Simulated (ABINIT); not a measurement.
Crystal: MnNi3.

```xyz
4
Lattice="3.5930 0.0000 0.0000 0.0000 3.5930 0.0000 0.0000 0.0000 3.5930" Properties=species:S:1:pos:R:3 pbc="T T T"
Ni    1.7965    1.7965    0.0000
Ni    1.7965    0.0000    1.7965
Ni    0.0000    1.7965    1.7965
Mn    0.0000    0.0000    0.0000
```

Base run:

* Program: ABINIT 10.8.3 (patched build)
* Functional: LDA
* Potentials or basis: PseudoDojo NC SR LDA v0.4.1 standard
* Cutoff: 1252 eV
* k mesh: 5 × 5 × 5
* Occupations: fermi-dirac, width 0.05 eV
* Spin: collinear spin, ferromagnetic start
* Starting moments: [1.0, 1.0, 1.0, 4.0] μB

Its results: pressure -20.7 GPa; net moment 4.67 μB per cell; site moments Ni +0.53; Mn +3.02 μB.

The run is repeated on the same cell with these changes: k mesh from 5 × 5 × 5 to 10 × 10 × 10, shifted; occupations from fermi-dirac, width 0.05 eV to fermi-dirac, width 0.136 eV. What comes out?

Pressure -20.8 GPa; net moment 4.37 μB per cell; site moments Ni +0.43; Mn +2.98 μB.

Caveats: small starting moments can end in a higher magnetic state in this program; so large a pressure means that the cell lies far from this level's equilibrium, or that cutoff or potentials fall short.

Cost: of two timed runs behind this (inputs of 4 atoms), the shorter needed 69 s of wall time and the longer 9.7 min, on 4 MPI ranks of Arm Neoverse V1. Of these: LDA single point, 69 s. The hosts were shared with other jobs.
